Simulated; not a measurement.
## Relaxing iodine (solid I2 (Cmce))

The calculation used DFT, LDA (PW92), plane waves (420 eV) with PAW, scalar-relativistic. (PAW data from PBE, frozen cores regenerated.)

k-point mesh 5×5×2, Fermi-Dirac smearing 0.05 eV, no spin polarisation. Cell and atoms relax.

Starting structure:

```
I
1.0
     3.57945   -2.34575    0.00000
     3.57945    2.34575    0.00000
     0.00000    0.00000    9.80140
I
4
Direct
  0.84600 0.15400 0.11742
  0.65400 0.34600 0.61742
  0.15400 0.84600 0.88258
  0.34600 0.65400 0.38258
```

Question: The pressure at the start is -1.2 GPa. By how much does the volume change?

Answer: From 41.15 to 36.99 Å³ per atom, -10.1 %. The final cell has a = 7.177 Å, b = 4.283 Å, c = 9.627 Å.

Question: How much energy does the relaxation gain?

Answer: 48.3 meV per atom.

Path of the relaxation (the plane waves are chosen anew near the end, which can shift the energy a little):

| step | E − E(final) (meV/atom) | V (Å³/atom) | P (GPa) | max force (eV/Å) |
| --- | --- | --- | --- | --- |
| 0 | 48.27 | 41.149 | -1.22 | 0.420 |
| 1 | 16.42 | 37.231 | 0.92 | 0.267 |
| 2 | 2.92 | 36.806 | -0.29 | 0.101 |
| 3 | 0.80 | 36.910 | -0.03 | 0.013 |
| 4 | -0.45 | 36.853 | -0.01 | 0.013 |
| 5 | -0.75 | 36.806 | 0.14 | 0.016 |
| 6 | -0.77 | 36.989 | -0.02 | 0.002 |
| 7 | -0.78 | 36.990 | 0.00 | 0.002 |
| 8 | 0.00 | 36.990 | -0.01 | 0.002 |

A run of the calculation behind this (4 atoms in its input) needed 30 s (wall time) on 4 threads (processor not recorded). The program was a development build.
